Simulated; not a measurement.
# A series in volume scale on CdSe

Results calculated with an electronic-structure code, not measured. Free energy against uniform scaling of the volume at fixed shape and fractions; periodic cell, basis, potentials, k mesh and filling as listed.

The cell before it is scaled or strained (space group Fm-3m, No. 225):
```
cell vectors (Å)
   0.0000     2.8740     2.8740
   2.8740     0.0000     2.8740
   2.8740     2.8740     0.0000
atoms (fractions of the cell vectors)
Cd  0.00000  0.00000  0.00000
Se  0.50000  0.50000  0.50000
```

Settings of every row: functional r2SCAN; dispersion none; potentials PAW; wave cutoff 600 eV; density cutoff 2400 eV; k mesh 6x6x6; k shift 0x0x0; occupations fixed; smearing width 0 eV; spin none.

Limits: coarse k mesh, up to 40 meV an atom off; the cell comes from a prototype or a list of computed structures and needn't be the stable phase.

| row | volume scale | V (Å³/atom) | energy above lowest point (meV/atom) |
| --- | --- | --- | --- |
| 1 | 0.92 | 21.84 | 13.7 |
| 2 | 0.9467 | 22.474 | 2.5 |
| 3 | 0.9733 | 23.105 | 0 |
| 4 | 1 | 23.739 | 4.9 |
| 5 | 1.0267 | 24.373 | ? |
| 6 | 1.0533 | 25.004 | 32.8 |
| 7 | 1.08 | 25.638 | 54 |

Question: what energy above lowest point should row 5 give?

Worked fit of energy above lowest point. Take u = (V_r/V)^(2/3) − 1 with V_r = 23.422 Å³ an atom, which is twice the finite (Eulerian) strain; such expansions in the strain, on which the Birch-Murnaghan equation of state is built, carry the rest volume and the bulk modulus. The shown rows have u = 0.04773, 0.02793, 0.00913, -0.00892, -0.04264, -0.05849. Least squares give energy above lowest point = 1.6 − 275.8 × u + 10872 × u² + 4570 × u³ meV/atom; a parabola predicts inner rows, each left out in turn, worse (root mean square 0.2 against 0.048 meV/atom). All shown rows lie on it to the printed digit. Its lowest point lies at u = 0.0126, or V = 22.99 Å³ an atom, and the curvature there gives the bulk modulus at fixed shape and fractions, B = (4/9)(1 + u)² E″(u)/V = 70.2 GPa. The withheld row has u = -0.02618, so the fit gives 1.6 − 275.8 × (-0.02618) + 10872 × (-0.02618)² + 4570 × (-0.02618)³ = 16.2 meV/atom.

The calculation gave 16.1 meV/atom. The fit lies 0.1 meV/atom (0.19 % of the column's range) above it, one unit of the last digit.

Timing: 7 timed runs behind this (inputs of 2 atoms) needed 2.1 to 3 s of wall time each (median 2.5 s), on one thread of Intel Xeon Platinum 8259CL (Skylake/Cascade Lake). The hosts were shared, so the times are rough. The program was a development build.
